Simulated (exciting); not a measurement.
# HfS2 (P-3m1) in exciting: a series of runs, part 2 of 2

exciting sodium.

## (3) Effective masses, PBE+TS, spin-orbit coupling, no magnetisation

run_exciting.py reads:

```python
import subprocess
import xml.etree.ElementTree as ET
from ase.io import read
from ase.units import Bohr

atoms = read("HfS2.cif")
import spglib
from ase import Atoms
cell, positions, numbers = spglib.find_primitive((atoms.cell[:], atoms.get_scaled_positions(), atoms.numbers), symprec=1e-5)
atoms = Atoms(numbers, cell=cell, scaled_positions=positions, pbc=True)
rmt = {'Hf': 2.3, 'S': 1.9}  # bohr
tasks = """
<groundstate do="fromscratch" ngridk="5 5 3" rgkmax="6.5" gmaxvr="14" lmaxapw="10" lmaxmat="10" lmaxvr="8" xctype="GGA_PBE" stype="Gaussian" swidth="0.00036749" nempty="28" ValenceRelativity="iora*" epsengy="1e-05" epspot="1e-05" maxscl="60" outputlevel="normal">
  <spin spinorb="true"/>
</groundstate>
<properties>
  <masstensor vklem="0.5 0 0.5" ndspem="1" deltaem="0.025"/>
  <TSvdW/>
</properties>
"""

root = ET.Element("input")
ET.SubElement(root, "title").text = "HfS2"
structure = ET.SubElement(root, "structure", speciespath="./", tshift="false")
crystal = ET.SubElement(structure, "crystal", scale="1.0")
for vector in atoms.cell / Bohr:
    ET.SubElement(crystal, "basevect").text = " ".join(f"{x:.12f}" for x in vector)
symbols = atoms.get_chemical_symbols()
for element in dict.fromkeys(symbols):
    species = ET.SubElement(structure, "species", speciesfile=element + ".xml", rmt=str(rmt[element]))
    for symbol, position in zip(symbols, atoms.get_scaled_positions(wrap=False)):
        if symbol == element:
            ET.SubElement(species, "atom", coord=" ".join(f"{x:.12f}" for x in position))
root.extend(ET.fromstring("<tasks>" + tasks + "</tasks>"))
ET.indent(root)
ET.ElementTree(root).write("input.xml")
subprocess.run(["exciting_smp"], check=True)
```

HfS2.cif reads:

```cif
data_HfS2
_cell_length_a 3.63966418
_cell_length_b 3.63966418
_cell_length_c 6.05556247
_cell_angle_alpha 90.00000000
_cell_angle_beta 90.00000000
_cell_angle_gamma 120.00000000
_space_group_name_H-M_alt 'P-3m1'
_space_group_name_Hall '-P 3 2"'
_space_group_IT_number 164
loop_
_space_group_symop_operation_xyz
'x,y,z'
'-x,-y,-z'
'-y,x-y,z'
'y,-x+y,-z'
'-x+y,-x,z'
'x-y,x,-z'
'y,x,-z'
'-y,-x,z'
'x-y,-y,-z'
'-x+y,y,z'
'-x,-x+y,-z'
'x,x-y,z'
loop_
_atom_site_label
_atom_site_type_symbol
_atom_site_symmetry_multiplicity
_atom_site_Wyckoff_symbol
_atom_site_fract_x
_atom_site_fract_y
_atom_site_fract_z
_atom_site_occupancy
Hf1 Hf 1 a 0.0000000000 0.0000000000 0.0000000000 1
S1 S 2 d 0.3333333333 0.6666666667 0.2360479500 1
```

Potentials or basis: all-electron LAPW+lo, shipped species files, valence relativity iora*.

Run with:

```sh
> OMP_NUM_THREADS=1 python run_exciting.py
```

Log:

```text
================================================================================
EXCITING SODIUM started
[... 10 lines left out ...]

 Lattice vectors (cartesian) :
      6.8779684902      0.0000000000      0.0000000000
     -3.4389842451      5.9564954390      0.0000000000
      0.0000000000      0.0000000000     11.4433546062

 Reciprocal lattice vectors (cartesian) :
      0.9135234214      0.5274229932     -0.0000000000
      0.0000000000      1.0548459865      0.0000000000
      0.0000000000     -0.0000000000      0.5490684789

 Unit cell volume                           :     468.8180795273
[... 95 lines left out ...]
 Fermi energy                               :         0.23014841
 Kinetic energy                             :     17704.19375603
 Coulomb energy                             :    -33224.29065398
 Exchange energy                            :      -355.63105528
 Correlation energy                         :        -5.58081713
 No external B-field energy in total energy
[... 712 lines left out ...]
 RMS change in effective potential (target) :  0.104762E-05  ( 0.100000E-04)
 Absolute change in total energy   (target) :  0.799003E-05  ( 0.100000E-04)
 Charge distance                   (target) :  0.558425E-07  ( 0.100000E-04)

++++++++++++++++++++++++++++++++++++++++++++++++++++++++++++++++++++++++++++++++
| Convergency criteria checked for the last 2 iterations                       +
| Convergence targets achieved. Performing final SCF iteration                 +
++++++++++++++++++++++++++++++++++++++++++++++++++++++++++++++++++++++++++++++++
 Total energy                               :    -15896.40109107
 _______________________________________________________________
 Fermi energy                               :         0.21452913
 Kinetic energy                             :     17690.78004882
 Coulomb energy                             :    -33225.94319401
 Exchange energy                            :      -355.64760109
 Correlation energy                         :        -5.59034479
 No external B-field energy in total energy
[... 24 lines left out ...]
 Estimated fundamental gap                  :         0.04393336
        valence-band maximum at    1      0.0000  0.0000  0.0000
     conduction-band minimum at    9      0.6000  0.0000  0.3333

++++++++++++++++++++++++++++++++++++++++++++++++++++++++++++++++++++++++++++++++
[... 12 lines left out ...]
| EXCITING SODIUM stopped                                                      =
================================================================================
```

stdout:

```text
Info(effmass):
 effective mass tensor for each state written to EFFMASS.OUT
 for k-point (lattice)   0.5000000000       0.000000000      0.5000000000
```

Hardware: 1 thread of Arm Neoverse V1, shared host.

Results:

- Band gap on the k mesh: 1.20 eV, indirect (least direct gap 1.91 eV)
- All electrons inside the program's atomic spheres: Hf 69.05; S 13.61 (radii Hf 2.3, S 1.9 bohr)
- Dispersion energy per atom: -0.265 eV

Levels at points of the mesh, in eV from the valence-band top:
```csv
k point,band 36,band 37,band 38,band 39,band 40,band 41
"(0.00, 0.00, 0.00)",-0.04,0.00,0.00,1.91,1.91,1.95
```

Effective masses (electron masses; levels in eV from the valence-band top):
```csv
band,level,"masses, principal"
27,-4.92,"0.486, 0.893, 4.660"
28,-4.92,"0.486, 0.891, 4.669"
29,-3.33,"-1.337, -0.693, 1.320"
30,-3.33,"-1.334, -0.690, 1.321"
31,-2.60,"1.498, 3.005, 6.329"
32,-2.60,"1.498, 3.009, 6.353"
33,-2.32,"-6.992, 0.621, 9.582"
34,-2.32,"-6.895, 0.624, 9.700"
39,1.11,"0.261, 1.157, 2.482"
40,1.12,"0.262, 1.160, 2.484"
```

Caveat: total energies with spin-orbit coupling aren't reliable in this program, so none is listed and the log's shouldn't be used; the dispersion energy is computed afterwards and isn't part of the total energy; the masses are finite differences along the axes, which mix bands that are degenerate at the k point; an odd mesh through Γ misses points on the zone boundary, where band edges often lie.

## (4) Band structure, B86bPBE

input.xml reads:

```xml
<input>
  <title>HfS2</title>
  <structure speciespath="./" tshift="false">
    <crystal scale="1.88972612463">
      <basevect>3.639664180000 0.000000000000 0.000000000000</basevect>
      <basevect>-1.819832090000 3.152041641100 0.000000000000</basevect>
      <basevect>0.000000000000 0.000000000000 6.055562470000</basevect>
    </crystal>
    <species speciesfile="Hf.xml" rmt="2.3">
      <atom coord="0.000000000000 0.000000000000 0.000000000000"/>
    </species>
    <species speciesfile="S.xml" rmt="1.9">
      <atom coord="0.333333333300 0.666666666700 0.236047950000"/>
      <atom coord="0.666666666700 0.333333333300 0.763952050000"/>
    </species>
  </structure>
  <groundstate do="fromscratch" ngridk="8 8 5" rgkmax="6.5" gmaxvr="14" lmaxapw="10" lmaxmat="10" lmaxvr="8" stype="Methfessel-Paxton 1" swidth="0.00183747" nempty="16" ValenceRelativity="iora*" epsengy="1e-05" epspot="1e-05" maxscl="60" outputlevel="normal">
    <libxc exchange="XC_GGA_X_B86_MGC" correlation="XC_GGA_C_PBE"/>
  </groundstate>
  <properties>
    <bandstructure>
      <plot1d>
        <path steps="80">
          <point coord="0 0 0" label="G"/>
          <point coord="0.5 0 0" label="M"/>
          <point coord="0.3333333333 0.3333333333 0" label="K"/>
          <point coord="0 0 0" label="G"/>
          <point coord="0 0 0.5" label="A"/>
          <point coord="0.5 0 0.5" label="L"/>
          <point coord="0.3333333333 0.3333333333 0.5" label="H"/>
          <point coord="0 0 0.5" label="A" breakafter="true"/>
          <point coord="0.5 0 0.5" label="L"/>
          <point coord="0.5 0 0" label="M" breakafter="true"/>
          <point coord="0.3333333333 0.3333333333 0" label="K"/>
          <point coord="0.3333333333 0.3333333333 0.5" label="H"/>
        </path>
      </plot1d>
    </bandstructure>
    <dos nwdos="300" winddos="-0.6 0.5" inttype="tetra" ngrdos="100" nsmdos="1"/>
  </properties>
</input>
```

Run with:

```sh
> OMP_NUM_THREADS=1 exciting_smp
```

Hardware: 1 thread of Arm Neoverse V1, shared host.

The run converged. Its results:

- Band gap on the k mesh: 1.21 eV, indirect (least direct gap 1.93 eV)
- Band gap along the path: 1.19 eV, indirect (least direct gap 1.98 eV)
- All electrons inside the program's atomic spheres: Hf 69.05; S 13.61 (radii Hf 2.3, S 1.9 bohr)

Levels at the corners of the path, in eV from the valence-band top:
| point | band 15 | band 16 | band 17 | band 18 | band 19 | band 20 | band 21 | band 22 | band 23 | band 24 |
| --- | --- | --- | --- | --- | --- | --- | --- | --- | --- | --- |
| Γ | -2.76 | -2.76 | -0.05 | -0.03 | -0.03 | 2.02 | 2.02 | 2.71 | 5.54 | 5.59 |
| M | -2.83 | -2.45 | -2.38 | -1.73 | -1.23 | 1.33 | 4.06 | 4.07 | 6.39 | 6.47 |
| K | -3.44 | -3.44 | -2.02 | -2.02 | -1.62 | 2.63 | 3.75 | 3.75 | 5.76 | 5.76 |
| Γ | -2.76 | -2.76 | -0.05 | -0.03 | -0.03 | 2.02 | 2.02 | 2.71 | 5.54 | 5.59 |
| A | -2.73 | -2.73 | -1.58 | -0.12 | -0.12 | 2.00 | 2.00 | 2.96 | 5.90 | 5.90 |
| L | -3.29 | -2.55 | -2.27 | -1.05 | -0.90 | 1.19 | 4.05 | 4.10 | 5.91 | 6.05 |
| H | -3.58 | -3.58 | -2.01 | -1.76 | -1.76 | 2.79 | 3.46 | 3.46 | 6.25 | 6.25 |
| A | -2.73 | -2.73 | -1.58 | -0.12 | -0.12 | 2.00 | 2.00 | 2.96 | 5.90 | 5.90 |
| L | -3.29 | -2.55 | -2.27 | -1.05 | -0.90 | 1.19 | 4.05 | 4.10 | 5.91 | 6.05 |
| M | -2.83 | -2.45 | -2.38 | -1.73 | -1.23 | 1.33 | 4.06 | 4.07 | 6.39 | 6.47 |
| K | -3.44 | -3.44 | -2.02 | -2.02 | -1.62 | 2.63 | 3.75 | 3.75 | 5.76 | 5.76 |
| H | -3.58 | -3.58 | -2.01 | -1.76 | -1.76 | 2.79 | 3.46 | 3.46 | 6.25 | 6.25 |

States per cell in windows of 1 eV (zero at the valence-band top; states under -8 eV left out):
| from (eV) | total |
| --- | --- |
| -8.0 | 0.00 |
| -7.0 | 0.00 |
| -6.0 | 0.00 |
| -5.0 | 1.46 |
| -4.0 | 2.75 |
| -3.0 | 3.71 |
| -2.0 | 2.77 |
| -1.0 | 1.34 |
| 0.0 | 0.01 |
| 1.0 | 1.14 |
| 2.0 | 1.80 |
| 3.0 | 2.54 |
| 4.0 | 0.69 |
| 5.0 | 2.47 |
| 6.0 | 1.85 |
| 7.0 | 2.57 |

Caveat: the tetrahedron DOS on this energy grid can lose part of the weight of narrow d or f bands; spin-orbit coupling is left out, which moves the levels of the heavy elements.

## (5) Summary

```csv
task,level,spin,k mesh,smearing,outputlevel,DOS window about the Fermi level (Ha),nempty,k point of the masses,other keys,gap on the mesh (eV)
density of states,PBEsol+TS,off,8 × 8 × 5,gaussian 0.05 eV,high,"[-0.3, 0.3] Ha",16,-,cfdamp = 0.3; lmaxinr = 1,1.11
effective masses,PBE+TS,"SOC, no magnetisation",5 × 5 × 3,gaussian 0.01 eV,normal,-,28,"[0.5, 0.0, 0.5]",-,1.20
band structure,B86bPBE,off,8 × 8 × 5,methfessel-paxton 0.05 eV,normal,-,16,-,-,1.21
```

Alike in all rows: potentials or basis all-electron LAPW+lo, shipped species files, valence relativity iora*; cell as given; rgkmax 6.5.

Caveats: the dispersion energy is computed afterwards and isn't part of the total energy (some runs); the tetrahedron DOS on this energy grid can lose part of the weight of narrow d or f bands (some runs); spin-orbit coupling is left out, which moves the levels of the heavy elements (some runs); an odd mesh through Γ misses points on the zone boundary, where band edges often lie (some runs); the masses are finite differences along the axes, which mix bands that are degenerate at the k point (some runs).

Compare energies only between runs with the same functional and basis.

## (6) Against experiment

Step 3. The gap isn't set beside the measured one, since this odd mesh misses points on the zone boundary.

Step 4. A measured gap of HfS2 is 1.96 eV (indirect; quoted in “Stress-Tuned Optical Transitions in Layered 1T-MX2 (M=Hf, Zr, Sn; X=S, Se) Crystals”, 2022, pmc:9565717); the calculated 1.19 eV misses it by -0.77 eV. Spin-orbit coupling on Hf is left out. The value is that of B86bPBE, without temperature or zero-point motion. The cell is a database's relaxed one, not the measured one, which moves gaps too.
